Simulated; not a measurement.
K3OCl (Pm-3m) from a database structure, relaxed with r2SCAN: space group Pm-3m (No. 221), cubic; conventional cell a = 5.138 Å, 27.13 Å³ an atom. K has 2 O at 2.57 Å and 4 Cl at 3.63–3.64 Å; Cl has 12 K at 3.63–3.64 Å; O has 6 K at 2.57 Å. The cell was then strained (x, y and z are the cube axes), with the atoms relaxed again; stress is positive in compression. Calculated for a static, non-magnetic cell.

- Isotropic +0.66 % on every length: the pressure changes by -0.43 GPa, and the HSE06 gap (Γ) goes from 2.249 to 2.219 eV.
- Epitaxial strain of -0.98 % in the (001) plane: the free normal strain is +0.28 % and the in-plane stress changes by +0.62 GPa.
- In that film r2SCAN's threefold valence top at Γ splits as 2+1 from the top, by 0.058 eV.

(1) What bulk modulus does the isotropic step give?

(2) Give the volume deformation potential of that gap and its pressure coefficient.

(3) What do the film's normal strain and stress say about the elastic constants?

(4) How much elastic energy does the film store, with 27.13 Å³ an atom?

(5) Extract the shear deformation potential b.

Results:

(1) Δ ln V = 3 ln(1.0066) = +0.0197, so B ≈ −ΔP/Δ ln V = 22 GPa.

(2) a_V = ΔE_g/Δ ln V = (-0.030)/(+0.0197) = -1.52 eV; dE_g/dP = −a_V/B = +70 meV/GPa, with HSE06's gap and r2SCAN's modulus.

(3) ε⊥/ε∥ = (+0.0028)/(-0.0098) = -0.29, which linear elasticity sets to −2C₁₂/C₁₁. The biaxial modulus is M = −Δσ/ε∥ = 63 GPa.

(4) u = M ε∥² = −Δσ ε∥ = -0.62 × (-0.0098) = 0.0061 GPa, and 1 GPa Å³ is 6.2415 meV: 1.03 meV an atom. The total energies of the two runs differ by 1.01 meV an atom.

(5) Without spin-orbit coupling the splitting is 3|b| |ε_zz − ε_xx| = 3|b| × 0.0126, so |b| = 0.058/0.0378 = 1.53 eV.

The meshes of the hybrids are coarse, so their gaps aren't converged to the digits shown.

Wall times with 5 atoms in the input: r2SCAN single point (3 runs), 6.9 to 7.7 s each; HSE06 single point (2 runs), 49 to 50 s each. They ran on 4 threads of Intel Xeon 6975P-C (Granite Rapids). Launch command: `dft run input.yaml --threads 4 --pin off --max-ram 4608MiB --backend cpu --events-out ev --progress --plain --runs-dir out`. The times give a sense of scale, and aren't a controlled comparison. The hosts were shared with other jobs. The program was a development build.
